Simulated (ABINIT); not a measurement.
The system is SiC (Moissanite 3C).

```
Si C
1.0
     0.00000    2.17900    2.17900
     2.17900    0.00000    2.17900
     2.17900    2.17900    0.00000
Si C
1 1
Cartesian
  0.0000 0.0000 0.0000
  3.2685 3.2685 3.2685
```

Base run:

```yaml
Program: ABINIT 10.8.3 (patched build)
Functional: BLYP
Potentials_or_basis: JTH PAW PBE v2.0
Cutoff: 544 eV
k_mesh: 10 × 10 × 10
Occupations: fermi-dirac, width 0.05 eV
Spin: no spin polarisation
```

Its results: band gap on the k mesh 1.70 eV, indirect (least direct gap 4.85 eV); pressure 8.1 GPa.

**Question.** The run is repeated on the same cell with these changes: functional from BLYP to HCTH407. What comes out?

**Answer.** Band gap on the k mesh 1.71 eV, indirect (least direct gap 4.91 eV); pressure -0.1 GPa.

Caveats: the PAW data sets were made with another functional, which shifts forces and pressure a little.

Wall times with 2 atoms in the input: BLYP band structure, 32 s; HCTH407 band structure, 32 s. They ran on one thread of Arm Neoverse V1. The times give a sense of scale, and aren't a controlled comparison. The hosts were shared with other jobs, which can slow a run.
